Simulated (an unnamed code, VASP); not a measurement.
# CuSn24O48 (start site: Cu_i (void)): VASP beside the unnamed code

Wanted: the spread between two codes on one cell, functional and k mesh. Of the first pair: The structure shown is the start of the unnamed-code relaxation below; VASP solves that cell, so the two are compared at the walk's first step.

Method: plane waves, with VASP 6.6.1 beside it; r2SCAN, in the unnamed code.

**1. The structure**

The cell holds 73 atoms: 24 Sn, 48 O and 1 Cu. Cell: a = 9.516 Å, b = 9.516 Å, c = 9.602 Å, α = 90.0°, β = 90.0°, γ = 90.0°. It derives from SnO2 (SnO2 (P4_2/mnm)). Nearest the centre at fractional (0.000, 0.250, 0.750): Cu73 at 0.05 Å, O35 at 1.86 Å, O33 at 1.89 Å, O58 at 1.91 Å, O60 at 1.92 Å, Sn17 at 2.47 Å, Sn12 at 2.49 Å, Sn6 at 2.49 Å.

As a file:

```xyz
73
Lattice="9.5155 0.0000 0.0000 0.0000 9.5155 0.0000 0.0000 0.0000 9.6020" Properties=species:S:1:pos:R:3 pbc="T T T"
Sn    2.4142    2.3726    1.5656
Sn    9.5059    9.4949    0.0445
Sn    2.3753    2.3542    4.7577
Sn    9.5119    0.0128    3.1525
Sn    2.4036    2.3509    8.0350
Sn    9.4688    0.0179    6.4033
Sn    2.3576    7.1732    1.5737
Sn    9.4658    4.7523    9.6009
Sn    2.4030    7.1799    4.8076
Sn    0.0108    4.7186    3.2298
Sn    2.3926    7.1045    7.9659
Sn    0.0361    4.7297    6.3812
Sn    7.1119    2.4019    1.6372
Sn    4.7172    0.0270    9.5908
Sn    7.1195    2.3495    4.7644
Sn    4.7189    0.0143    3.2287
Sn    7.1686    2.3472    7.9800
Sn    4.7521    0.0196    6.3557
Sn    7.1135    7.1024    1.6285
Sn    4.7478    4.7884    9.5638
Sn    7.1145    7.1230    4.8437
Sn    4.7498    4.8050    3.1866
Sn    7.1653    7.1446    8.0419
Sn    4.7920    4.7218    6.3951
O     0.9486    3.8668    1.5719
O     3.8435    0.9111    1.5527
O     1.4681    1.4122    0.0214
O     3.2855    3.3349    9.5681
O     0.8854    3.8381    4.7685
O     3.8077    0.9281    4.8430
O     1.4989    1.4376    3.2181
O     3.3331    3.3207    3.2353
O     0.9588    3.8075    7.9791
O     3.8586    0.8926    8.0329
O     1.4173    1.4854    6.3894
O     3.2602    3.3266    6.3893
O     0.9056    8.5999    1.5542
O     3.7956    5.7120    1.5953
O     1.4891    6.2491    0.0099
O     3.2589    8.0742    9.5815
O     0.9108    8.6225    4.8388
O     3.8239    5.6345    4.7860
O     1.4740    6.2435    3.1653
O     3.2834    8.0803    3.2423
O     0.9013    8.6107    8.0426
O     3.8076    5.6913    8.0426
O     1.4342    6.1714    6.3845
O     3.3356    8.0238    6.4103
O     5.6464    3.8070    1.6237
O     8.5600    0.8933    1.5766
O     6.2343    1.4481    9.5573
O     8.0117    3.3151    0.0032
O     5.6643    3.8019    4.7669
O     8.6002    0.9726    4.7987
O     6.2307    1.4701    3.1561
O     8.0431    3.3420    3.2259
O     5.6359    3.8463    8.0198
O     8.6253    0.8870    7.9923
O     6.2084    1.4969    6.3736
O     8.0503    3.2796    6.3578
O     5.6810    8.6036    1.6490
O     8.5716    5.6371    1.6123
O     6.2396    6.2556    0.0050
O     8.0682    8.0837    9.5589
O     5.6548    8.6304    4.8197
O     8.5846    5.7302    4.8054
O     6.2574    6.1960    3.1847
O     8.0480    8.0416    3.1557
O     5.6782    8.5473    8.0235
O     8.5501    5.6781    8.0285
O     6.1737    6.2013    6.3734
O     8.0427    8.0817    6.3597
Cu    9.4925    2.3363    7.2142
```

**2. The unnamed code: relaxation, r2SCAN**

The unnamed code runs on its PAW soft_1 files.

The two programs are compared at the cell with which this relaxation starts, whose forces are those of its first step.

Contents of input.yaml:

```yaml
crystal:
  lattice:
    - [4.75775154, 0.0, 0.0]
    - [0.0, 4.75775154, 0.0]
    - [0.0, 0.0, 3.20068146]
  atoms:
    - { symbol: Sn, position: [0.5, 0.5, 0.5] }
    - { symbol: Sn, position: [0.0, 0.0, 0.0] }
    - { symbol: O, position: [0.19405723, 0.80594277, 0.5] }
    - { symbol: O, position: [0.80594277, 0.19405723, 0.5] }
    - { symbol: O, position: [0.30594277, 0.30594277, 0.0] }
    - { symbol: O, position: [0.69405723, 0.69405723, 0.0] }
  supercell: [2, 2, 3]
  defects: [{ interstitial: { symbol: Cu, position: [0.0, 0.25, 0.75] } }]
basis:
  ecutwfc: 500
  xc_grid: 2
hamiltonian:
  xc: r2scan
  pseudopotentials: { kind: paw, paw: { folder: soft_1 } }
kpoints:
  mp_grid: { grid: [1, 1, 1], shift: [0.25, 0.25, 0.25] }
magnetization:
  spin_polarized: true
  initial_magnetization: 1
  spin_locking: { lock_magnetization: hard }
scf:
  occupations: { method: fixed }
  max_iter: 60
output:
  forces: true
  charged_corrections: { epsilon: [4.6, 4.6, 4.91], static_epsilon: [13.48, 13.48, 10.42] }
relax:
  f_tol: 0.02
  max_steps: 80
  random_displacement: { amplitude: 0.05, seed: 9219 }
checkpoint:
  write: "../q0_M1.relax.run"
  compress: false
  write_wavefunctions: true
  write_every: 100000
```

The run is started by

```bash
dft run input.yaml --threads 4 --pin off --max-ram 15073MiB --backend cpu --events-out ev --progress --plain --runs-dir out
```

Numbers of over 12 decimals in the logs are rounded to 6 here.

The program printed:

```text
Warning: This run holds its total moment fixed (magnetization.spin_locking.lock_magnetization: hard) and mixes its density by anderson or broyden (scf.mixing.algorithm, typed or taken by auto). Slabs with a fixed moment have converged under broyden above another state at the same moment, at the default mixing steps and at smaller ones, and under scf.lower_state_search: standard, light or off a state that such a mixer [...]
Engine: dft, aarch64-unknown-linux-gnu
Pseudopotentials: kind: paw
Pseudopotential: Sn, paw, valence charge 14, recommended cutoff 500 eV (meta_gga), soft_1/Sn.paw
Pseudopotential: O, paw, valence charge 6, recommended cutoff 500 eV (meta_gga), soft_1/O.paw
Pseudopotential: Cu, paw, valence charge 19, recommended cutoff 500 eV (meta_gga), soft_1/Cu.paw
Functional definition: r2SCAN
  parameter k0 = 0.174
  parameter k1 = 0.065
  parameter a1 = 4.9479
  exchange = r2scan_x(k0 = k0, k1 = k1, a1 = a1)
  correlation = r2scan_c
Crystal: 73 atoms, lattice volume = 869.415 Å³
Basis set: ecut = 500 eV, 22119 PW (Γ), exchange–correlation on 144×144×144 points (8 copies of the dense FFT grid, shifted against one another)
Bands: 395, of which v1, the nominal top of the filled ones, is band 322 counted from 1 (321 counted from 0)
Symmetry: 1 space group operations
k-points: 1
Non-local potential: Sn, projectors of the file, l = 0: 2, l = 1: 2, l = 2: 2, l = 3: 1
Non-local potential: O, projectors of the file, l = 0: 2, l = 1: 2, l = 2: 1
Non-local potential: Cu, projectors of the file, l = 0: 3, l = 1: 2, l = 2: 3, l = 3: 1
PAW form: soft (Blöchl's): semilocal exchange-correlation on the pseudo side does not see the compensation charge
PAW frozen core: Sn, regenerated for the run's functional (the file was generated under x = pbe(κ = 0.804, μ = 0.219515), c = pbe(β = 0.066725))
PAW frozen core: O, regenerated for the run's functional (the file was generated under x = pbe(κ = 0.804, μ = 0.219515), c = pbe(β = 0.066725))
PAW frozen core: Cu, regenerated for the run's functional (the file was generated under x = pbe(κ = 0.804, μ = 0.219515), c = pbe(β = 0.066725))
PAW one-centre angular grid: Sn, 590 points (default); XC on 160 Gauss nodes
PAW one-centre angular grid: O, 302 points (default); XC on 160 Gauss nodes
PAW one-centre angular grid: Cu, 590 points (default); XC on 160 Gauss nodes
Initial density: superposition of atomic densities (chi_scale 0.1, normalization cell, long waves kept (reshape's long-wave potential 0.45 eV rms))
Starting moments: Σ|m| = 1 μB on 73 of 73 sites
Initial wavefunctions: pseudopotential atomic-orbital guess
Functional: x = r2scan, c = r2scan; τ floored in thin density (d = 2e-4 eV/Å³)
SCF iter   1: F=—  HF=-178860.679254 eV  |F-HF|=—  |Δ(HF+E_count)|=         —  Δρ=4.40e-2 (↑4.31e-2 ↓4.40e-2)  dr2=5.61e1  dr2_τ=1.52e0  dr2_m=1.25e-2  M=1.000 μB ∫|m|=1.012 μB  β_m=1.20  ethr=3.10e-3  ⟨swp⟩=4.0  Hψ=2550  notcnv=0  defer=140
preconditioner: auto → Resta (q_TF=auto, 2.595 Å⁻¹)  ε∞=3.3  [insulator: Δε(μ)=1.334 eV  Ē_g=21.018 eV  n_scr=250 (ndim 8)  ℏωp=31.7 eV  f_vac=0.000  ε∞_Penn≈3.3]
spin=Collinear: Resta preconditioning applied to the charge; magnetization (m = ρ↑ − ρ↓) channel mixes plain (no charge-response kernel on spin).
SCF iter   2: F=—  HF=-178855.281062 eV  |F-HF|=—  |Δ(HF+E_count)|=    5.40e0  Δρ=2.70e-2 (↑2.69e-2 ↓2.70e-2)  dr2=2.00e1  dr2_τ=1.29e-1  dr2_m=1.26e-3  M=1.000 μB ∫|m|=1.072 μB  β_m=1.20  ethr=3.10e-3  ⟨swp⟩=2.0  Hψ=1511  notcnv=0  defer=139  κ⁻¹=1.0e0(r=1)
SCF iter   3: F=—  HF=-178855.164287 eV  |F-HF|=—  |Δ(HF+E_count)|=   1.17e-1  Δρ=1.40e-2 (↑1.38e-2 ↓1.40e-2)  dr2=3.71e0  dr2_τ=4.76e-2  dr2_m=7.48e-4  M=1.000 μB ∫|m|=1.083 μB  β_m=1.20  ethr=3.10e-3  ⟨swp⟩=3.0  Hψ=904  notcnv=0  defer=141  κ⁻¹=8.2e-2(r=2)
SCF iter   4: F=—  HF=-178855.568865 eV  |F-HF|=—  |Δ(HF+E_count)|=   4.05e-1  Δρ=6.96e-3 (↑6.96e-3 ↓6.81e-3)  dr2=6.71e-1  dr2_τ=1.68e-2  dr2_m=3.78e-4  M=1.000 μB ∫|m|=1.079 μB  β_m=1.20  ethr=5.78e-4  ⟨swp⟩=3.0  Hψ=1508  notcnv=0  defer=142  κ⁻¹=1.0e-2(r=3)
SCF iter   5: F=—  HF=-178855.726504 eV  |F-HF|=—  |Δ(HF+E_count)|=   1.58e-1  Δρ=2.09e-3 (↑1.94e-3 ↓2.09e-3)  dr2=8.81e-2  dr2_τ=1.25e-3  dr2_m=2.56e-4  M=1.000 μB ∫|m|=1.080 μB  β_m=1.20  ethr=1.04e-4  ⟨swp⟩=2.0  Hψ=954  notcnv=0  defer=143  κ⁻¹=3.0e-3(r=4)
[...]
--- Relaxed structure (6 steps of the walk, 6 accepted, 0 SCFs on fresh bases) ---
  F+E_penalty+E_count = -178858.65730787 eV   max|allowed force component| = 1.306e-2 eV/Å
  atoms:
    - { symbol: Sn, position: [0.247987, 0.248370, 0.166956] }
    - { symbol: Sn, position: [9.507628400678411e-5, -0.00130578, 0.000628468] }
    - { symbol: O, position: [0.095694, 0.401449, 0.165256] }
    - { symbol: O, position: [0.400641, 0.095762, 0.166214] }
    - { symbol: O, position: [0.152941, 0.153923, -0.00369082] }
    - { symbol: O, position: [0.349592, 0.347969, 0.00435057] }
    - { symbol: Sn, position: [0.251179, 0.250981, 0.498508] }
    - { symbol: Sn, position: [-0.00226287, 0.00144048, 0.332241] }
    - { symbol: O, position: [0.095707, 0.403773, 0.502591] }
    - { symbol: O, position: [0.403501, 0.097756, 0.499277] }
    - { symbol: O, position: [0.150836, 0.153704, 0.333978] }
    - { symbol: O, position: [0.345862, 0.347599, 0.332163] }
    - { symbol: Sn, position: [0.264038, 0.251696, 0.836484] }
    - { symbol: Sn, position: [0.00058219, -0.014625, 0.662901] }
    - { symbol: O, position: [0.105463, 0.411820, 0.833473] }
    - { symbol: O, position: [0.408526, 0.096904, 0.834262] }
    - { symbol: O, position: [0.161941, 0.143606, 0.665668] }
    - { symbol: O, position: [0.347978, 0.347712, 0.665712] }
    - { symbol: Sn, position: [0.248540, 0.750121, 0.166746] }
    - { symbol: Sn, position: [-0.00133132, 0.501486, 0.000647707] }
    - { symbol: O, position: [0.096855, 0.903781, 0.167027] }
    - { symbol: O, position: [0.401788, 0.598268, 0.167369] }
    - { symbol: O, position: [0.151661, 0.654055, -0.000176154] }
    - { symbol: O, position: [0.346501, 0.846951, 0.000261075] }
    - { symbol: Sn, position: [0.252816, 0.750799, 0.497435] }
    - { symbol: Sn, position: [0.00104629, 0.498747, 0.332259] }
    - { symbol: O, position: [0.097158, 0.899956, 0.495196] }
    - { symbol: O, position: [0.402545, 0.597187, 0.499121] }
    - { symbol: O, position: [0.153537, 0.651455, 0.332898] }
    - { symbol: O, position: [0.347492, 0.847768, 0.331979] }
    - { symbol: Sn, position: [0.251122, 0.750233, 0.833904] }
    - { symbol: Sn, position: [-0.00193113, 0.514760, 0.662950] }
    - { symbol: O, position: [0.096772, 0.901584, 0.833611] }
    - { symbol: O, position: [0.401559, 0.597390, 0.832974] }
    - { symbol: O, position: [0.152540, 0.659282, 0.664884] }
    - { symbol: O, position: [0.346701, 0.847941, 0.666405] }
    - { symbol: Sn, position: [0.750813, 0.251880, 0.167010] }
    - { symbol: Sn, position: [0.500041, -0.00334066, 0.00180712] }
[...]
- { symbol: Sn, position: [0.747598, 0.249278, 0.498606] }
    - { symbol: Sn, position: [0.499429, 0.000860609, 0.332440] }
[...]
- { symbol: Sn, position: [0.734722, 0.248546, 0.836503] }
    - { symbol: Sn, position: [0.499450, -0.00168476, 0.665396] }
[...]
- { symbol: Sn, position: [0.750245, 0.750028, 0.166799] }
    - { symbol: Sn, position: [0.498684, 0.503525, 0.00183127] }
[...]
- { symbol: Sn, position: [0.745913, 0.749343, 0.497471] }
    - { symbol: Sn, position: [0.499347, 0.499353, 0.332470] }
    - { symbol: O, position: [0.596182, 0.902938, 0.499133] }
    - { symbol: O, position: [0.901512, 0.600146, 0.495201] }
    - { symbol: O, position: [0.651294, 0.652415, 0.331813] }
    - { symbol: O, position: [0.845179, 0.848753, 0.333155] }
    - { symbol: Sn, position: [0.747603, 0.749915, 0.833992] }
    - { symbol: Sn, position: [0.499249, 0.501894, 0.665419] }
    - { symbol: O, position: [0.597229, 0.902837, 0.832976] }
    - { symbol: O, position: [0.901986, 0.598653, 0.833719] }
    - { symbol: O, position: [0.652044, 0.652245, 0.666241] }
    - { symbol: O, position: [0.846132, 0.840874, 0.665153] }
    - { symbol: Cu, position: [-0.000446687, 0.249652, 0.746526] }
```

Elapsed: 8.4 min, on 4 threads of Arm Neoverse V1, shared host; peak memory 5.1 GiB.

**3. VASP: single point, r2SCAN, start cell, pair 1**

The same cell, functional and mesh now go to VASP, with its own data sets.

Lines of VASP's logs that name or quote its potential files are left out.

Contents of INCAR:

```
SYSTEM = CuSn24O48
PREC = Accurate
ENCUT = 580
EDIFF = 1E-06
NELM = 200
ISMEAR = 0
SIGMA = 0.01
LREAL = Auto
ALGO = Normal
METAGGA = R2SCAN
LASPH = .TRUE.
NBANDS = 368
ISPIN = 2
MAGMOM = 0.01 0.01 0.01 0.01 0.01 0.01 0.01 0.01 0.01 0.01 0.01 0.01 0.01 0.01 0.01 0.01 0.01 0.01 0.01 0.01 0.01 0.01 0.01 0.01 0.01 0.01 0.01 0.01 0.01 0.01 0.01 0.01 0.01 0.01 0.01 0.01 0.01 0.01 0.01 0.01 0.01 0.01 0.01 0.01 0.01 0.01 0.01 0.01 0.01 0.01 0.01 0.01 0.01 0.01 0.01 0.01 0.01 0.01 0.01 0.01 0.01 0.01 0.01 0.01 0.01 0.01 0.01 0.01 0.01 0.01 0.01 0.01 -0
LMAXMIX = 4
LORBIT = 11
LWAVE = .FALSE.
LCHARG = .FALSE.
ISIF = 2
ISYM = 0
NUPDOWN = 1
GGA_COMPAT = .FALSE.
LMIXTAU = .TRUE.
```

Contents of POSCAR:

```
CuSn24O48
1.0
    9.5155030731      0.0000000000      0.0000000000
    0.0000000000      9.5155030731      0.0000000000
    0.0000000000      0.0000000000      9.6020443945
Sn O Cu
24 48 1
Direct
    0.2537170112      0.2493425709      0.1630441327
    0.9989926965      0.9978306980      0.0046365126
    0.2496277897      0.2474038400      0.4954878154
    0.9996225108      0.0013440172      0.3283132082
    0.2525959985      0.2470570375      0.8367962769
    0.9950970538      0.0018790389      0.6668684019
    0.2477617822      0.7538403324      0.1638895776
    0.9947779955      0.4994275093      0.9998831499
    0.2525368319      0.7545487553      0.5006896243
    0.0011363561      0.4958804557      0.3363632647
    0.2514373630      0.7466226373      0.8296071829
    0.0037964362      0.4970521226      0.6645627470
    0.7474013665      0.2524224922      0.1705033775
    0.4957426805      0.0028422039      0.9988240004
    0.7482048973      0.2469118009      0.4961810011
    0.4959130341      0.0015029158      0.3362475601
    0.7533611145      0.2466662017      0.8310736414
    0.4994077521      0.0020573794      0.6619112284
    0.7475684623      0.7464029958      0.1695996116
    0.4989511289      0.5032171146      0.9960161609
    0.7476693503      0.7485674636      0.5044458035
    0.4991608918      0.5049705689      0.3318632855
    0.7530128407      0.7508345008      0.8375186231
    0.5035964954      0.4962261022      0.6660141046
    0.0996912084      0.4063726290      0.1637014927
    0.4039219966      0.0957462777      0.1617055635
    0.1542842232      0.1484099148      0.0022335868
    0.3452811664      0.3504670194      0.9964635656
    0.0930515174      0.4033534507      0.4966179913
    0.4001554065      0.0975306290      0.5043681117
    0.1575182088      0.1510796633      0.3351493565
    0.3502859465      0.3489780808      0.3369337682
    0.1007625128      0.4001365951      0.8309813694
    0.4055106672      0.0938007159      0.8365815310
    0.1489463026      0.1561055667      0.6654186064
    0.3426243442      0.3495969655      0.6654067340
    0.0951743689      0.9037744966      0.1618599057
    0.3988808548      0.6002836588      0.1661396193
    0.1564962975      0.6567266020      0.0010317594
    0.3424788973      0.8485318052      0.9978627468
    0.0957195845      0.9061554532      0.5039339334
    0.4018602034      0.5921412622      0.4984364583
    0.1549093084      0.6561400855      0.3296500068
    0.3450594230      0.8491753865      0.3376670495
    0.0947187966      0.9049158971      0.8375950651
    0.4001482602      0.5981129906      0.8375917325
    0.1507246636      0.6485651838      0.6649084026
    0.3505400581      0.8432328736      0.6675925185
    0.5933885951      0.4000866765      0.1691019051
    0.8995869093      0.0938751208      0.1641968038
    0.6551730321      0.1521786067      0.9953376595
    0.8419635765      0.3483858893      0.0003338872
    0.5952734140      0.3995501836      0.4964510477
    0.9038145365      0.1022093096      0.4997569062
    0.6547917595      0.1544981898      0.3286888573
    0.8452655564      0.3512113836      0.3359565804
    0.5922912280      0.4042114190      0.8352215081
    0.9064455062      0.0932112567      0.8323577430
    0.6524465341      0.1573105477      0.6637762479
    0.8460201146      0.3446569220      0.6621287862
    0.5970288650      0.9041701667      0.1717365524
    0.9008028198      0.5924117681      0.1679171574
    0.6557270753      0.6574144270      0.0005204100
    0.8479032520      0.8495311218      0.9955039783
    0.5942686326      0.9069864130      0.5019500850
    0.9021657535      0.6022003205      0.5004591525
    0.6576031716      0.6511462350      0.3316673897
    0.8457760917      0.8451026644      0.3286502197
    0.5967285131      0.8982542420      0.8356079883
    0.8985442950      0.5967229432      0.8361218372
    0.6487997484      0.6517071092      0.6637589599
    0.8452256216      0.8493166297      0.6623329094
    0.9975798442      0.2455300557      0.7513195840
```

Contents of KPOINTS:

```
Points of the shifted mesh
1
Reciprocal
 0.2500000000  0.2500000000  0.2500000000 1
```

The projector-augmented-wave data sets are Sn_d, O and Cu (PBE family, release 64).

The run is started by

```bash
export OMP_NUM_THREADS=3
mpirun -np 1 vasp_std
```

The program printed:

```text
[banner, memory and clock lines left out]
running    1 mpi-ranks, on    1 nodes
[...]
Offloading initialized ...    1 GPUs detected
[...]
|                                                                             |
|               ----> ADVICE to this user running VASP <----                  |
|                                                                             |
|     You enforced a specific xc type in the INCAR file but a different       |
|     [... a line on the potential file left out ...]
|     I HOPE YOU KNOW WHAT YOU ARE DOING!                                     |
|                                                                             |

 LDA part: xc-table for (None), standard interpolation
 POSCAR, INCAR and KPOINTS ok, starting setup
[...]
entering main loop
       N       E                     dE             d eps       ncg     rms          rms(c)
DAV:   1     0.149127284825E+05    0.14913E+05   -0.25580E+05  1472   0.301E+03
DAV:   2     0.284753342006E+04   -0.12065E+05   -0.11591E+05  1472   0.964E+02
DAV:   3    -0.684724181560E+03   -0.35323E+04   -0.33281E+04  1512   0.387E+02
DAV:   4    -0.121529254912E+04   -0.53057E+03   -0.51802E+03  1712   0.155E+02
[...]
DAV:  16    -0.102004048140E+04   -0.18040E-04   -0.11490E-04  2256   0.547E-02    0.153E-02
DAV:  17    -0.102004049295E+04   -0.11547E-04   -0.17200E-05  1968   0.153E-02    0.101E-02
DAV:  18    -0.102004049195E+04    0.99572E-06   -0.55410E-06  1480   0.101E-02
   1 F= -.10200405E+04 E0= -.10200405E+04  d E =-.219577E-16  mag=     1.0000
```

From OUTCAR (step 3):

```text
  FREE ENERGIE OF THE ION-ELECTRON SYSTEM (eV)
  ---------------------------------------------------
  free  energy   TOTEN  =     -1020.0404919509 eV

  energy  without entropy=    -1020.0404919509  energy(sigma->0) =    -1020.04049195

 magnetization (x)
# of ion       s       p       d       tot
------------------------------------------
    1        0.021   0.001   0.000   0.021
    2        0.016   0.002  -0.000   0.018
    3        0.022   0.001   0.000   0.023
    4        0.019   0.002  -0.000   0.021
    5        0.028   0.001   0.000   0.029
    6        0.020   0.002   0.000   0.022
    7        0.014   0.001   0.000   0.015
    8        0.020   0.002  -0.000   0.022
    9        0.017   0.001   0.000   0.018
   10        0.016   0.002   0.000   0.018
   11        0.016   0.000   0.000   0.017
   12        0.028   0.003  -0.000   0.030
   13        0.020   0.001   0.000   0.021
[...]
--------------------------------------------------
tot          0.641   0.238  -0.001   0.878
```

The moments of VASP's start collapse, so its state is non-magnetic.

**4. Comparison**

Known differences besides the potentials themselves: VASP starts from the moments at which the unnamed code ended; VASP keeps PBE cores, the unnamed code makes them for the functional; fixed occupations in the unnamed code, narrow Gaussian smearing in VASP; the data sets hold 643 valence electrons in the unnamed code (on its PAW soft_1 files) and 635 in VASP; the cutoff is 500 eV in the unnamed code and 580 eV in VASP (PREC = Accurate, projectors in real space). Total energies have different zeros and are not compared.

Forces on 8 of the 73 atoms, those with the largest forces and the largest differences (eV/Å; atoms numbered as in POSCAR):

```tsv
atom	unnamed code x, y, z	VASP x, y, z
Sn5	2.422, -0.178, -0.120	2.478, -0.192, -0.137
Sn6	0.733, -3.746, -1.571	0.751, -3.832, -1.603
Sn12	-0.803, 3.015, -0.788	-0.845, 3.068, -0.791
Sn14	1.567, -1.677, 0.464	1.621, -1.720, 0.492
Sn17	-3.602, 0.761, 1.737	-3.693, 0.788, 1.764
Sn18	0.483, -0.695, 2.330	0.480, -0.710, 2.417
O29	0.826, -0.978, 0.601	0.887, -1.054, 0.621
O58	-1.628, -0.801, 1.640	-1.692, -0.853, 1.723
```

The forces differ by 34 meV/Å r.m.s., which is 3.9 % of the r.m.s. force of 0.866 eV/Å (both taken over all components). Moments aren't recorded for both runs of this pair, so they may hold unlike magnetic states.

(Continued in part 2 of 2.)

[Lines on the potential files, build, host, timing and source positions are cut from VASP's logs without a mark.]

[Logs are printed without paths, hosts, clocks, repeated set-up lines and the standing remarks that a program may print on its own settings, such as how far it seeks lower states.]

[Hosts, paths, dates, database ids (printed as entryN), source tags and the programs' standing remarks are cut or masked in the printed files.]

[VASP runs that did not converge can be left out without a line of their own.]
